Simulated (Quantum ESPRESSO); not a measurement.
An input for Quantum ESPRESSO 7.5 (HgS):

pw.in

```
&CONTROL
  calculation = 'scf'
  prefix = 'pwscf'
  outdir = './tmp'
  pseudo_dir = './pseudo'
  tprnfor = .true.
  tstress = .true.
  disk_io = 'nowf'
/
&SYSTEM
  ibrav = 0
  nat = 3
  ntyp = 2
  ecutwfc = 69
  ecutrho = 506
  nbnd = 20
  input_dft = 'pbesol'
  occupations = 'smearing'
  smearing = 'fd'
  degauss = 0.00367493
/
&ELECTRONS
  conv_thr = 4d-10
  electron_maxstep = 75
  mixing_beta = 0.5
/
ATOMIC_SPECIES
Hg   200.5920 Hg_ONCV_PBE-1.0.oncvpsp.upf
S     32.0600 s_pbe_v1.4.uspp.F.UPF
CELL_PARAMETERS angstrom
   0.0000000000    2.7907650000    2.7907650000
   2.7907650000    0.0000000000    2.7907650000
   2.7907650000    2.7907650000    0.0000000000
ATOMIC_POSITIONS crystal
Hg     0.0000000000    0.0000000000    0.0000000000
S      0.5000000000    0.5000000000    0.5000000000
K_POINTS automatic
8 8 8 0 0 0
```

Potentials or basis: SSSP 1.3 efficiency PBE.

The run is started by

```console
$ OMP_NUM_THREADS=1 pw.x -in pw.in > pw.out
```

Q: What does the program do with it?

A: The run stopped without a result. It printed:

pw.out:

```text
This program is part of the open-source Quantum ESPRESSO suite
     for quantum simulation of materials; please cite
         "P. Giannozzi et al., J. Phys.:Condens. Matter 21 395502 (2009);
         "P. Giannozzi et al., J. Phys.:Condens. Matter 29 465901 (2017);
         "P. Giannozzi et al., J. Chem. Phys. 152 154105 (2020);
     in publications or presentations arising from this work. More details at

 %%%%%%%%%%%%%%%%%%%%%%%%%%%%%%%%%%%%%%%%%%%%%%%%%%%%%%%%%%%%%%%%%%%%%%%%%%%%%%
     Error in routine read_cards (3):
     wrong number of columns in ATOMIC_POSITIONS
 %%%%%%%%%%%%%%%%%%%%%%%%%%%%%%%%%%%%%%%%%%%%%%%%%%%%%%%%%%%%%%%%%%%%%%%%%%%%%%

     stopping ...
```

Time and hardware: the PBEsol single point behind this (2 atoms in its input) lasted 0.02 s of wall time on one thread of Arm Neoverse V1. The host was shared with other jobs, which can slow a run.
